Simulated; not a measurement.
Here is a calculation.

The input input.yaml:

```yaml
crystal:
  lattice:
    - [3.30558441, 0.0, 0.0]
    - [0.0, 3.30558441, 0.0]
    - [0.0, 0.0, 3.30558441]
  atoms:
    - { symbol: Hf, position: [0.0, 0.0, 0.0] }
    - { symbol: Pd, position: [0.5, 0.5, 0.5] }
hamiltonian:
  xc: pbe
  pseudopotentials: { kind: paw }
kpoints:
  mp_grid: { grid: [8, 8, 8] }
scf:
  occupations: { method: gaussian, width: 0.021 }
output:
  forces: true
  stress: true
  eigenvalues: true
```

Potentials or basis: built-in PAW.

The run is started by

```console
$ dft run input.yaml --threads 2 --pin off --max-ram 5632MiB --backend cpu --events-out ev --progress --plain --runs-dir out
```

What does it give for the band gap on the k mesh?

None (metal or under the smearing width).

What does it give for the pressure?

3.9 GPa.

Spin-orbit coupling is left out, which matters for the levels of Hf.

Time and hardware: the PBE single point behind this (2 atoms in its input) took 1.1 s (wall time) on 2 threads of Arm Neoverse V1, with a peak memory of 0.32 GiB. The host was shared, so the time is rough. The program was a development build.
